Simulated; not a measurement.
# NaH4ClO2 — quadrupolar parameters

The cell is a structure deposited in the COD, ions relaxed with PBE at fixed cell.

```yaml
crystal:
  lattice:
    - [6.33130, 0.00000, 0.00000]
    - [0.00000, 10.11780, 0.00000]
    - [-2.68710, 0.00000, 5.92176]
  atoms:
    - { symbol: Na, position: [0.01772, 0.16924, 0.45077] }
    - { symbol: Na, position: [0.98228, 0.66924, 0.04923] }
    - { symbol: Na, position: [0.98228, 0.83076, 0.54923] }
    - { symbol: Na, position: [0.01772, 0.33076, 0.95077] }
    - { symbol: H, position: [0.76939, 0.41412, 0.21919] }
    - { symbol: H, position: [0.23061, 0.91412, 0.28081] }
    - { symbol: H, position: [0.23061, 0.58588, 0.78081] }
    - { symbol: H, position: [0.76939, 0.08588, 0.71919] }
    - { symbol: H, position: [0.62379, 0.30587, 0.05566] }
    - { symbol: H, position: [0.37621, 0.80587, 0.44434] }
    - { symbol: H, position: [0.37621, 0.69413, 0.94434] }
    - { symbol: H, position: [0.62379, 0.19413, 0.55566] }
    - { symbol: H, position: [0.38565, 0.52141, 0.25395] }
    - { symbol: H, position: [0.61435, 0.02141, 0.24605] }
    - { symbol: H, position: [0.61435, 0.47859, 0.74605] }
    - { symbol: H, position: [0.38565, 0.97859, 0.75395] }
    - { symbol: H, position: [0.25205, 0.45745, 0.38510] }
    - { symbol: H, position: [0.74795, 0.95745, 0.11490] }
    - { symbol: H, position: [0.74795, 0.54255, 0.61490] }
    - { symbol: H, position: [0.25205, 0.04255, 0.88510] }
    - { symbol: Cl, position: [0.29362, 0.11940, 0.21166] }
    - { symbol: Cl, position: [0.70638, 0.61940, 0.28834] }
    - { symbol: Cl, position: [0.70638, 0.88060, 0.78834] }
    - { symbol: Cl, position: [0.29362, 0.38060, 0.71166] }
    - { symbol: O, position: [0.78059, 0.32311, 0.16978] }
    - { symbol: O, position: [0.21941, 0.82311, 0.33022] }
    - { symbol: O, position: [0.21941, 0.67689, 0.83022] }
    - { symbol: O, position: [0.78059, 0.17689, 0.66978] }
    - { symbol: O, position: [0.23209, 0.48845, 0.23441] }
    - { symbol: O, position: [0.76791, 0.98845, 0.26559] }
    - { symbol: O, position: [0.76791, 0.51155, 0.76559] }
    - { symbol: O, position: [0.23209, 0.01155, 0.73441] }
```

Atoms are numbered from 1 in the order listed; like atoms form one site, named after its first atom.

The numbers come from a DFT calculation (PBE, plane waves and PAW, scalar-relativistic, 420 eV cutoff, Γ-centred 4×2×3 k-points, Fermi–Dirac smearing 0.02 eV).

Conventions: |V_zz| ≥ |V_yy| ≥ |V_xx|, η = (V_xx − V_yy)/V_zz, C_Q = eQV_zz/h.

Na-23: I = 3/2, Q = 104.0 mb; H-2: I = 1, Q = 2.858 mb; 35Cl: I = 3/2, Q = -81.12 mb; ¹⁷O: I = 5/2, Q = -25.58 mb. Quadrupole moments are those of Pyykkö's year-2017 table.

```
site  atoms (order as listed)                                               first shell  V_zz (10²¹ V/m²)     η  C_Q (MHz)
  Na               1, 2, 3, 4                   4 O at 2.39–2.46 Å, 2 Cl at 2.82–2.84 Å             -0.54  0.55      -1.35
  H5               5, 6, 7, 8                        1 O at 0.99 Å; also 1 Cl at 2.20 Å              3.48  0.13      0.240
  H9            9, 10, 11, 12                                             1 O at 0.98 Å              3.88  0.12      0.268
 H13           13, 14, 15, 16                        1 O at 0.99 Å; also 1 Cl at 2.19 Å              3.56  0.13      0.246
 H17           17, 18, 19, 20                        1 O at 0.99 Å; also 1 Cl at 2.17 Å              3.52  0.13      0.243
  Cl           21, 22, 23, 24              2 Na at 2.82–2.84 Å; also 4 H at 2.17–2.47 Å              1.81  0.68      -3.54
 O25           25, 26, 27, 28  2 H at 0.98–0.99 Å, angle 103°; also 2 Na at 2.40–2.46 Å            -14.48  0.77       8.96
 O29           29, 30, 31, 32            2 H at 0.99 Å, angle 105°; also 2 Na at 2.39 Å            -13.95  0.80       8.63
```

At H5, H9, H13 and H17 V_zz points along its bond to O (within 2°) in each case.

The lattice is static: at room temperature water may turn and average the couplings of its hydrogen.

The relaxation (7 steps) took 3.1 min of wall time (3.1 min of CPU time) and 0.82 GiB at its peak, on 1 thread of Arm Neoverse V1 (aarch64; 8 cores open to the job, memory cap 3.0 GiB, no GPU), a shared host with a load of 0.5 a core.
